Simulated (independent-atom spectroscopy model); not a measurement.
LuFe₂O₄: ion backscattering

Material: LuFe₂O₄, density 6.741 g/cm³ (from a cell in the Crystallography Open Database). Calculated for a thin film: kinematic factor at the mean atomic weight, Rutherford cross section in the laboratory frame with L'Ecuyer screening, area = atoms × cross section. Energy loss, isotope splitting and nuclear resonances are left out, resolution is ideal, and atoms about as light as the ion give no peak.

Input settings:

```yaml
task: "rbs"
elements: ["Lu", "Fe", "O"]
counts: [1, 2, 4]
density: 6.741   # g/cm^3
ion: "H"
ion_energy: 0.3   # MeV
scattering_angle: 170   # deg
```

Conditions: 0.3 MeV ¹H ions, scattering angle 170°.

| energy (keV) | assignment | relative intensity | kinematic factor | cross section (b/sr) |
| --- | --- | --- | --- | --- |
| 233.6 | O | 5.3 | 0.7786 | 0.926 |
| 279.3 | Fe | 27.8 | 0.9309 | 9.75 |
| 293.2 | Lu | 100.0 | 0.9774 | 70.1 |
